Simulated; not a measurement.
Runs of the program on SnS. The structure is cubic, space group Fm-3m (No. 225). Conventional cell: a = 5.800 Å, b = 5.800 Å, c = 5.800 Å, α = 90.00°, β = 90.00°, γ = 90.00°. Sn (site symmetry m-3m) has 6 S at 2.90 Å as nearest neighbours. S (site symmetry m-3m) has 6 Sn at 2.90 Å as nearest neighbours. Measurements of this composition are mostly on another form, of space group No. 62.

```tsv
task	level	spin	cell	cutoff (eV)	points for each segment of the path	gap on the mesh (eV)	pressure (GPa)	relaxed volume (Å³/atom)
relaxation of cell and atoms	B3LYP	off	relaxed	420	-	(c)	0.0	26.35
relaxation of cell and atoms	HSE03	off	relaxed	420	-	(a)	0.0	23.76
band structure	HSE06	off	as given	420	4	0.53	-1.6	-
single point	HSE06	SOC, no magnetisation	as given	420	-	(b)	-1.7	-
band structure	r2SCANh	off	as given	500	4	0.68	-1.6	-
```

Alike in all rows: potentials or basis built-in PAW; k mesh 4 × 4 × 4; smearing fermi-dirac 0.05 eV; the mesh is coarse, so values aren't converged.

Q: Fill in the values left out.

A: (a) 0.70; (b) 0.58; (c) 0.66.

Caveats: all runs use coarse meshes; the PAW data sets come from PBE, with cores solved anew for the run's functional, which leaves a small shift of forces and pressure; spin-orbit coupling is left out, which moves the levels of the heavy elements (some runs); the thresholds are loose for stress (some runs); the plane-wave basis is chosen anew once the cell has moved, so the energies of steps on either side of that aren't comparable (some runs); the k mesh misses the band edges, so the gap on the mesh is wider than the one along the path (some runs).

A k mesh can miss the band edges, and rows without SOC leave out spin-orbit coupling on Sn.

Wall time of the runs with 2 atoms in the input: HSE06 single point with spin-orbit coupling, 57 s; r2SCANh band structure, 70 s; HSE06 band structure, 74 s; HSE03 cell relaxation, 86 s; B3LYP cell relaxation, 1.9 min. They ran on one NVIDIA H100 GPU, with 2 threads of AMD EPYC 7R13 (Zen 3). This isn't a like-for-like benchmark. The hosts were shared with other jobs. The program was a development build.
